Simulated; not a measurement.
HfTeS under changes of volume

One of the cells (27.761 Å³/atom); the others are scaled copies at fixed shape and fractional positions:

```
Hf Te S
1.0
     3.81538    0.00000    0.00000
    -1.90769    3.30422    0.00000
     0.00000    0.00000    6.60612
Hf Te S
1 1 1
Direct
  0.33333 0.66667 0.02986
  0.00000 0.00000 0.74743
  0.66667 0.33333 0.22271
```

The cell comes from a database or a generator and needn't be the stable form of this composition.

```yaml
Program: an electronic-structure code
Functional: LDA
Potentials_or_basis: all-electron LAPW, scalar-relativistic
Cutoff: 233 eV (chosen from the basis error)
Basis_error_allowed: 0.002 eV/atom
k_mesh: 8 × 8 × 4
Occupations: fermi-dirac, width 0.05 eV
Spin: no spin polarisation
```

| volume (Å³/atom) | energy over the lowest point (meV/atom) | pressure (GPa) | largest force (eV/Å) |
| --- | --- | --- | --- |
| 26.095 | 0.00 | 0.7 | 0.652 |
| 26.650 | 0.65 | -1.0 | 0.379 |
| 27.206 | 6.91 | -2.5 | 0.198 |
| 27.761 | 18.16 | -3.9 | 0.279 |
| 28.316 | 33.89 | -5.1 | 0.468 |
| 28.871 | ? | ? | ? |
| 29.426 | 77.00 | -7.2 | 0.807 |

**Question.** What does the run at 28.871 Å³/atom give?

**Answer.** Energy over the lowest point 53.64 meV/atom; pressure -6.2 GPa; largest force 0.643 eV/Å.

Worked out: A Birch-Murnaghan fit of order 3 (a polynomial in V^(-2/3)) to the other rows has its minimum at 26.31 Å³/atom with B0 = V·E''(V) = 82 GPa and B' = 4.2 at fixed shape and positions, which overstates the stiffness. It gives 53.65 meV/atom at 28.871 Å³/atom, against the run's 53.64, and -dE/dV = -6.2 GPa, against -6.2.

Energies are extrapolated to zero smearing.

Timing: 7 timed runs behind this (LDA single point; inputs of 3 atoms) took 23 to 24 s of wall time each (median 24 s), on 2 threads of Arm Neoverse V2. Launch command: `dft run input.yaml --threads 2 --pin off --max-ram 8192MiB --backend cpu --events-out ev --progress --plain --runs-dir out`. The hosts were shared with other jobs. The program was a development build.
